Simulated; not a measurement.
Input for the program (plane-wave DFT, PAW):

```yaml
crystal:
  lattice:
    - [3.9927183734, 0.0, 0.0]
    - [0.0, 3.9927183734, 0.0]
    - [0.0, 0.0, 3.9927183734]
  atoms:
    - { symbol: Li, position: [0.5, 0.0, 0.0] }
    - { symbol: Li, position: [0.0, 0.5, 0.0] }
    - { symbol: Li, position: [0.0, 0.0, 0.5] }
    - { symbol: Cl, position: [0.5, 0.5, 0.5] }
    - { symbol: O, position: [0.0, 0.0, 0.0] }
basis:
  ecutwfc: 420
kpoints:
  mp_grid: { grid: [6, 6, 6] }
hamiltonian:
  xc: pbesol
scf:
  occupations: { method: gaussian, width: 0.02 }
output:
  forces: true
  stress: true
  eigenvalues: true
```

Command:
```bash
dft run input.yaml --threads 1 --pin off --max-ram 1331MiB --backend cpu --events-out ev --progress --plain --runs-dir out
```

Computed with DFT PBEsol, scalar-relativistic, plane waves, PAW.

From the run's log, abridged (iterations and final results):

```
SCF iter   1: F=—  HF=-2237.186677 eV  |F-HF|=—  |Δ(HF+E_count)|=         —  Δρ=8.31e-3  dr2=3.99e-2  ethr=1.77e-3  ⟨swp⟩=6.5  Hψ=1568  notcnv=0
SCF iter   2: F=—  HF=-2237.175110 eV  |F-HF|=—  |Δ(HF+E_count)|=   1.16e-2  Δρ=3.48e-3  dr2=6.34e-3  ethr=1.81e-4  ⟨swp⟩=2.0  Hψ=712  notcnv=0  defer=18
SCF iter   3: F=—  HF=-2237.173532 eV  |F-HF|=—  |Δ(HF+E_count)|=   1.58e-3  Δρ=1.02e-3  dr2=7.96e-4  ethr=2.88e-5  ⟨swp⟩=2.0  Hψ=453  notcnv=0  defer=19
SCF iter   4: F=—  HF=-2237.173350 eV  |F-HF|=—  |Δ(HF+E_count)|=   1.82e-4  Δρ=2.80e-4  dr2=3.23e-5  ethr=3.62e-6  ⟨swp⟩=2.6  Hψ=521  notcnv=0  defer=19
SCF iter   5: F=—  HF=-2237.173124 eV  |F-HF|=—  |Δ(HF+E_count)|=   2.26e-4  Δρ=8.81e-5  dr2=6.92e-6  ethr=1.47e-7  ⟨swp⟩=2.2  Hψ=472  notcnv=0  defer=19
SCF iter   6: F=—  HF=-2237.173127 eV  |F-HF|=—  |Δ(HF+E_count)|=   2.46e-6  Δρ=2.91e-5  dr2=8.88e-7  ethr=3.15e-8  ⟨swp⟩=2.6  Hψ=439  notcnv=0  defer=19
SCF iter   7: F=-2237.173127 eV  HF=-2237.173127 eV  |F-HF|=1.73e-9  |Δ(HF+E_count)|=   9.67e-9  Δρ=2.46e-6  dr2=3.46e-9  ethr=4.55e-10  ⟨swp⟩=5.5  Hψ=1353  notcnv=0
SCF 1 converged in 7 iterations: F = -2237.173127 eV  dr2 = 3.46e-9
SCF converged after 7 iterations
Free energy (F): -2237.173127 eV
Harris-Foulkes:  -2237.173127 eV  (|F-HF|=1.73e-9)
Internal energy: -2237.173127 eV  (E = F + TS)
E sigma→0 (E₀):  -2237.173127 eV
Fermi energy:    4.535929 eV
--- Per-component energies (eV) ---
  E_band       = -283.592555
  E_kinetic    = 401.303167
  E_local      = -961.838465  (includes V_loc(G=0)·N_el)
  E_nonlocal   = -22.244886
  E_hartree    = 312.461622
  E_xc         = -211.977555
  E_vxc        = -257.916110  (∫ρ·V_xc dr)
  E_paw        = -852.734881  (= ΣΔE_a)
  E_vpaw       = -67.821543  (= ΣTr[D̂ρ^β])
  E_aug_tail   = 0.002562  (compensation charges beyond the density's cutoff)
  E_ewald      = -902.258411
  E_core_change = 0.113720  (= ΣΔE_core)
  E_smearing   =  0.000000  (= −TS)
--- Forces (eV/Å), atoms counted from 1 ---
  atom   1  Li     0.00000000     0.00000000     0.00000000
  atom   2  Li     0.00000000     0.00000000     0.00000000
  atom   3  Li     0.00000000     0.00000000     0.00000000
  atom   4  Cl     0.00000000     0.00000000     0.00000000
  atom   5  O      0.00000000     0.00000000     0.00000000
--- Stress (GPa, compression-positive) ---
       -5.165048       0.000000       0.000000
        0.000000      -5.165048       0.000000
        0.000000       0.000000      -5.165048
  P = ⅓ Tr σ = -5.1650 GPa (-51.650 kbar)
--- Band table (eV; the first three rows and the last of 20) ---
  k-point 0: bands = ["-40.5572", "-40.5036", "-40.5036", "-12.4340", "-11.6656", "-0.3885", "-0.3885", "-0.3885", "1.9585", "1.9585", "1.9585", "6.6521", "9.2500", "9.2500", "13.5295", "13.5295"]
  k-point 1: bands = ["-40.5539", "-40.5067", "-40.5036", "-12.3925", "-11.7106", "-0.5205", "-0.2839", "-0.2839", "1.7893", "1.8659", "1.8659", "7.1077", "9.1333", "9.7566", "12.4563", "12.4563"]
  k-point 2: bands = ["-40.5456", "-40.5145", "-40.5035", "-12.2892", "-11.8205", "-0.7977", "-0.0316", "-0.0316", "1.5728", "1.6331", "1.6331", "7.9824", "8.9198", "10.6927", "11.4239", "11.4239"]
  k-point 19: bands = ["-40.5203", "-40.5203", "-40.5203", "-12.3200", "-11.6799", "-0.9567", "-0.9567", "-0.9567", "1.7859", "1.7859", "1.7859", "10.6438", "10.6438", "10.6438", "10.8515", "10.8515"]
```

The calculation finished and met its thresholds.

Cost: the PBEsol single point behind this (5 atoms in its input) needed 1.8 s on one thread (processor not recorded). The program was a development build.
